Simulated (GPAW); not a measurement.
# ScF3 (Pm-3m) in GPAW: settings compared

The runs below take ScF3 through one-shot levels of the hybrid HSE06, equation of state, band structure, with PBE, SCAN, OLYP.

Everything below comes from runs of GPAW 26.7.0. Logs are shortened: lines on timing, memory, paths and dates and some standing lists are left out, and cuts for length are marked. The log counts tension as positive stress, the text compression.

## Step 1: The crystal as given

Symmetry: Pm-3m, No. 221, cubic system. The conventional cell has a = 4.012 Å, b = 4.012 Å, c = 4.012 Å, α = 90.00°, β = 90.00°, γ = 90.00°. Around Sc (site symmetry m-3m) lie 6 F at 2.01 Å. Around F (site symmetry 4/mmm) lie 2 Sc at 2.01 Å.

## Step 2: One-shot levels of the hybrid HSE06, PBE

Input file run.py:

```python
import numpy as np
from ase.dft.bandgap import bandgap
from ase.io import write
from ase.spacegroup import crystal
from ase.units import GPa
from gpaw import GPAW, PW
from gpaw.hybrids import NonSelfConsistentHybridXCCalculator
from gpaw.hybrids.energy import non_self_consistent_energy

# Sc 1a
# F 3d
atoms = crystal(['Sc', 'F'],
                basis=[[0.0, 0.0, 0.0],
                       [0.0, 0.0, 0.5]],
                spacegroup=221, setting=1,  # Pm-3m
                cellpar=[4.01245, 4.01245, 4.01245, 90.0, 90.0, 90.0],
                primitive_cell=True)

calc = GPAW(mode=PW(600),
            xc='PBE',
            kpts={'size': (3, 3, 3), 'gamma': True},
            occupations={'name': 'fermi-dirac', 'width': 0.05},
            nbands=32,
            convergence={'density': 1e-05, 'energy': 1e-05, 'bands': 28, 'eigenstates': 1e-07},
            symmetry={'point_group': False},
            maxiter=150,
            txt='gpaw.txt')
atoms.calc = calc
energy = atoms.get_potential_energy()
forces = atoms.get_forces()
stress = atoms.get_stress()
calc.write('gs.gpw')
write('result.traj', atoms)
print(f'Energy: {energy:.6f} eV')
print('Forces (eV/A):')
print(forces.round(4))
print('Stress (GPa):', (stress / GPa).round(3))
print('Fermi level:', round(calc.get_fermi_level(), 4), 'eV')
print(f'Gap: {bandgap(calc)[0]:.4f} eV, direct: {bandgap(calc, direct=True)[0]:.4f} eV')

for xc in ['HSE06', 'YS-PBE0', 'B3LYP']:
    e = non_self_consistent_energy(calc, xc).sum()
    print(f'{xc} energy on these orbitals: {e:.6f} eV')
    nsc = NonSelfConsistentHybridXCCalculator.from_dft_calculation(
        calc.dft, xc, log=f'levels-{xc}.txt')
    dft_skn, hyb_skn = nsc.calculate(calc.dft.ibzwfs, 0, 28)
    np.savetxt(f'levels-{xc}.dat', hyb_skn.reshape((-1, hyb_skn.shape[-1])), fmt='%.4f')
```

Potentials or basis: GPAW PAW data sets (gpaw-data 1.2.1), pw.

Started as:

```sh
$ OMP_NUM_THREADS=1 python run.py
```

gpaw.txt:

```text
__  _  _
 | _ |_)|_||  |
 |__||  | ||/\| - 26.7.0

Input parameters:
  mode=PW(ecut=600.0),
  convergence={'density': 1e-05, 'energy': 1e-05, 'bands': 28, 'eigenstates': 1e-07},
  kpts=MonkhorstPack(size=(3, 3, 3), gamma=True),
  maxiter=150,
  nbands=32,
  occupations=Occupations(name='fermi-dirac', width=0.05),
  symmetry=Symmetry(point_group=False),
  xc=XC(name='PBE')

Diagonalizing LCAO Hamiltonian
Converting LCAO to pw mode
   .---------.
  /|         |
 * |         |
 | |         |
 | |         |
 F .---------.
 |F         /
 Sc---F----*

Atoms  # Å, Bohr magnetons
|   | symbol |        x |        y |        z |    initial magnetic moments |
|---|--------|----------|----------|----------|-----------------------------|
| 0 |     Sc | 0.000000 | 0.000000 | 0.000000 | ( 0.0000,  0.0000,  0.0000) |
| 1 |      F | 0.000000 | 0.000000 | 2.006225 | ( 0.0000,  0.0000,  0.0000) |
| 2 |      F | 2.006225 | 0.000000 | 0.000000 | ( 0.0000,  0.0000,  0.0000) |
| 3 |      F | 0.000000 | 2.006225 | 0.000000 | ( 0.0000,  0.0000,  0.0000) |

Unit cell  # Å
| periodic |        x |        y |        z |  lengths |    angles |
|----------|----------|----------|----------|----------|-----------|
|      yes | 4.012450 | 0.000000 | 0.000000 | 4.012450 | 90.000000 |
|      yes | 0.000000 | 4.012450 | 0.000000 | 4.012450 | 90.000000 |
|      yes | 0.000000 | 0.000000 | 4.012450 | 4.012450 | 90.000000 |

Number of symmetries: 1
Symmetry operations  # r_c * U_cc + t_c -> r_c
|   | kind |            matrix            |
|---|------|------------------------------|
| 0 |  E   |  1, 0, 0,  0, 1, 0,  0, 0, 1 |

BZ-sampling:
  Number of BZ points: 27
  Number of IBZ points: 14

  Monkhorst-Pack size: [3, 3, 3]
  Monkhorst-Pack shift: [0, 0, 0]

K-points  # in reciprocal-cell coordinates
|     |                                coordinates |     weight |
|-----|--------------------------------------------|------------|
|   0 | (  0.00000000,   0.00000000,   0.00000000) | 0.03703704 |
|   1 | (  0.00000000,   0.00000000,   0.33333333) | 0.07407407 |
|   2 | (  0.00000000,   0.33333333,  -0.33333333) | 0.07407407 |
|   3 | (  0.00000000,   0.33333333,   0.00000000) | 0.07407407 |
|   4 | (  0.00000000,   0.33333333,   0.33333333) | 0.07407407 |
|   5 | (  0.33333333,  -0.33333333,  -0.33333333) | 0.07407407 |
|   6 | (  0.33333333,  -0.33333333,   0.00000000) | 0.07407407 |
|   7 | (  0.33333333,  -0.33333333,   0.33333333) | 0.07407407 |
|   8 | (  0.33333333,   0.00000000,  -0.33333333) | 0.07407407 |
|   9 | (  0.33333333,   0.00000000,   0.00000000) | 0.07407407 |
| ... |                                            |            |
|  13 | (  0.33333333,   0.33333333,   0.33333333) | 0.07407407 |

Plane wave coefficients: 2156
Cutoff: 600.0 eV

Spin-components: 1 (collinear spins)
Bands:           32
Projectors:      21
Spin-degeneracy: 2
Datatype:        complex128

Parallelization:
  kpt:    1
  domain: 1
  band:   1

Density:
  Valence electrons: 32.0
  Components: 1
  Grid points: [24 24 24]
  Charge: 0.0  # |e|

Potential:
  Grid points: [24 24 24]

species:
  Sc:
    name:    Scandium
    Z:       21.0
    valence: 11
    core:    10
    charge:  0.0  # [|e|]
    compensation charges:
      type: gauss
      rc: 0.39  # [Å]
      lmax: 2
    cutoffs:
      filter: 2.14  # [Å]
      core: 1.08  # [Å]
    projectors
    | kind |    occ | energy [eV] | rcut [Å] |
    |------|--------|-------------|----------|
    |   3s |  2.000 |     -55.031 |    1.228 |
    |   4s |  2.000 |      -4.183 |    1.228 |
    |   3p |  6.000 |     -33.625 |    1.281 |
    |   4p |  0.000 |      -1.467 |    1.281 |
    |   3d |  1.000 |      -3.233 |    1.196 |
    |    d |        |      23.979 |    1.196 |

    Using partial waves for Sc as LCAO basis

  F:
    name:    Fluorine
    Z:       9.0
    valence: 7
    core:    2
    charge:  0.0  # [|e|]
    compensation charges:
      type: gauss
      rc: 0.20  # [Å]
      lmax: 2
    cutoffs:
      filter: 1.14  # [Å]
      core: 0.74  # [Å]
    projectors
    | kind |    occ | energy [eV] | rcut [Å] |
    |------|--------|-------------|----------|
    |   2s |  2.000 |     -29.898 |    0.635 |
    |   2p |  5.000 |     -11.110 |    0.635 |
    |    s |        |      -2.687 |    0.635 |
    |    p |        |      16.102 |    0.635 |
    |    d |        |       0.000 |    0.635 |

    Using partial waves for F as LCAO basis

Reference energy: -28931.125476  # eV

eigensolver:
  PPCG
  Converge bands: 28
  niter=2

density mixing:
  MSR1-Mixer
  Pratt-step length: 0.05
  Maximum mixing coefficient: 0.75
  Old densities: 10
  SVD Regularization: 0.005
  Good broyden scale: 1.0
  Trust region scale: 1.0
  Backstep threshold: 4.0
  History deletion threshold: 6.0
  Fourier metric: weight=20.0, sigma=0.015

occupation numbers:
  Fermi-Dirac:
    width: 0.0500  # eV

poisson solver:
  ecut: 4800.0  # eV

xc functional:
  name: PBE with 2 nearest neighbor stencil

convergence criteria:
- Maximum integral of absolute [dens]ity change: 1e-05 electrons / valence electron
- Maximum [total energy] change in last 3 cyles: 1e-05 eV / valence electron
- Maximum integral of absolute [eigenst]ate change: 1e-07 eV^2 / valence electron
maximum number of iterations: 150

SCF iterations
|iter     | |      energy | eigst |  dens |
|---------|-|-------------|-------|-------|
|iter:   1| |  -28.024738 | +2.19 |       |
|iter:   2| |  -27.413661 | +0.75 | -1.00 |
|iter:   3| |  -25.785814 | -0.27 | -1.05 |
|iter:   4| |  -25.793586 | -1.96 | -1.56 |
|iter:   5| |  -25.802566 | -2.18 | -1.83 |
|iter:   6| |  -25.802470 | -4.06 | -2.97 |
|iter:   7| |  -25.802498c| -4.90 | -3.37 |
|iter:   8| |  -25.802502c| -5.78 | -3.83 |
|iter:   9| |  -25.802502c| -6.58 | -4.40 |
|iter:  10| |  -25.802502c| -7.17c| -5.06c|

Converged in 10 steps
Energy contributions relative to reference atoms: (reference = -28931.125476)

Energy contributions:
  Kinetic:          32.361695
  Coulomb:         -36.043852
  Zero:              0.724815
  External:          0.000000
  Xc:              -22.845160
  Entropy:          -0.000000
  Spinorbit:         0.000000
  ----------------------------
  Free energy:     -25.802502
  Extrapolated:    -25.802502

dipole moment: (-34.782760, -34.782760, -34.782759)  # |e|*Ang

Fermi level: 0.042
Eigenvalues  # (at kpt = [0.000, 0.000, 0.000])
| band index |      eig [eV] | occ [0-2] |
|------------|---------------|-----------|
|          0 |       -48.231 |     2.000 |
|        ... |               |           |
|          8 |        -3.954 |     2.000 |
|          9 |        -3.954 |     2.000 |
|         10 |        -2.810 |     2.000 |
|         11 |        -2.810 |     2.000 |
|         12 |        -2.810 |     2.000 |
|         13 |        -2.761 |     2.000 |
[... 8 lines left out ...]
|         22 |        13.988 |     0.000 |
|         23 |        13.988 |     0.000 |
|        ... |               |           |
|         31 |        23.599 |     0.000 |

Gap: 6.463 eV
Transition (v -> c):
  (s=0, k=11, n=15, [0.33, 0.33, -0.33]) -> (s=0, k=0, n=16, [0.00, 0.00, 0.00])
Direct/indirect transitions are different
Direct gap: 6.840 eV
Transition at: (s=0, k=0, n=15, [0.00, 0.00, 0.00])

Forces  # eV/Ang
|        x |        y |        z |
|----------|----------|----------|
|  0.00000 |  0.00000 | -0.00000 |  # Sc   0
| -0.00000 | -0.00000 |  0.00000 |  # F    1
|  0.00000 |  0.00000 |  0.00000 |  # F    2
|  0.00000 | -0.00000 | -0.00000 |  # F    3

Stress tensor  # eV/Ang^3
|         x |         y |         z |
|-----------|-----------|-----------|
| -0.021838 |  0.000000 |  0.000000 |
|  0.000000 | -0.021838 |  0.000000 |
|  0.000000 |  0.000000 | -0.021838 |

# Writing to gs.gpw (mode='')
```

stdout:

```text
Energy: -25.802502 eV
Forces (eV/A):
[[ 0.  0. -0.]
 [-0. -0.  0.]
 [ 0.  0.  0.]
 [ 0. -0. -0.]]
Stress (GPa): [-3.499 -3.499 -3.499  0.     0.     0.   ]
Fermi level: 0.042 eV
Gap: 6.4630 eV, direct: 6.8402 eV
IBZ(<points: 14, symmetries: 1>)
Occupied bands: 16
DFT energy: -25.802501818391878 eV
minus DFT-XC energy: 22.845159661960736 eV
Core-core contribution:           -321.992
Valence-core contribution:         -17.752
Valence-valence contribution:     -113.296
HSE06 energy on these orbitals: -34.159458 eV
IBZ(<points: 14, symmetries: 1>)
Occupied bands: 16
DFT energy: -25.802501818391878 eV
minus DFT-XC energy: 22.845159661960736 eV
Core-core contribution:           -321.992
Valence-core contribution:         -17.752
Valence-valence contribution:     -111.359
YS-PBE0 energy on these orbitals: -173.829861 eV
IBZ(<points: 14, symmetries: 1>)
Occupied bands: 16
DFT energy: -25.802501818391878 eV
minus DFT-XC energy: 22.845159661960736 eV
Core-core contribution:           -257.594
Valence-core contribution:         -14.202
Valence-valence contribution:     -101.329
B3LYP energy on these orbitals: -39.647022 eV
```

levels-HSE06.txt:

```text
IBZ(<points: 14, symmetries: 1>)
Occupied bands: 16
Calculating eigenvalues:
  k-points: 14
  Bands: 0-27 (inclusive)
HSE06-eigenvalue shifts:
  min: -3.790 eV
  ave: -0.941 eV
  max: 1.541 eV
```

Wall time 10 min (1 thread of Arm Neoverse V1, shared host); peak memory 0.37 GiB.

Results:

* Free energy: -25.8025 eV
* Pressure: 3.5 GPa
* Band gap on the k mesh: 6.46 eV, indirect (least direct gap 6.84 eV)
* Band gap of the one-shot hybrid: 9.64 eV
* Direct band gap of the one-shot hybrid: 9.98 eV

Band gaps from one-shot exact exchange on these states (eV): hse06 9.64, ys_pbe0 10.38, b3lyp 9.78

Caveat: the k mesh is coarse (spacing up to 0.52 Å⁻¹), so the values aren't converged; the cutoff is short for stress and forces, so pressures can be off by a GPa or more; energy and the plain gap are those of the semilocal run; the hybrids' values are one shot on its orbitals and mesh; an odd mesh through Γ misses points on the zone boundary, where band edges often lie.

(Continued in part 2 of 2.)
